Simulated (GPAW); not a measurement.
The system is MnAu.

```xyz
2
Lattice="3.1887 0.0000 0.0000 0.0000 3.1887 0.0000 0.0000 0.0000 3.3099" Properties=species:S:1:pos:R:3 pbc="T T T"
Au    0.0000    0.0000    0.0000
Mn    1.5944    1.5944    1.6549
```

The cell comes from a database or a generator and needn't be the stable form of this composition.

Base run:

```yaml
Program: GPAW 26.7.0
Functional: PBEsol
Potentials_or_basis: PAW data sets generated in the run's folder for this functional
Cutoff: 600 eV
Basis: pw
k_mesh: 7 × 7 × 7
Occupations: fermi-dirac, width 0.05 eV
Spin: collinear spin, ferromagnetic start
Starting_moments: "[0.0, 4.0] μB"
```

Its results: pressure -6.1 GPa; net moment 4.27 μB per cell; site moments Au +0.11; Mn +3.89 μB.

The run is repeated on the same cell with these changes: functional from PBEsol to LDA; potentials or basis from PAW data sets generated in the run's folder for this functional to the program's PAW data sets (release 1.2.1) made for this functional. What comes out?

Pressure -11.5 GPa; net moment 4.16 μB per cell; site moments Au +0.10; Mn +3.78 μB.

Caveats: with these Cu and Au data sets, volumes or pressures lay over 1.5 % or 2 GPa off other programs in two to four cells of ten.

Wall-clock times with 2 atoms in the input: LDA band structure, 63 s; PBEsol band structure, 68 s. They ran on one thread of Arm Neoverse V2. The times give a sense of scale, and aren't a controlled comparison. The hosts were shared with other jobs.
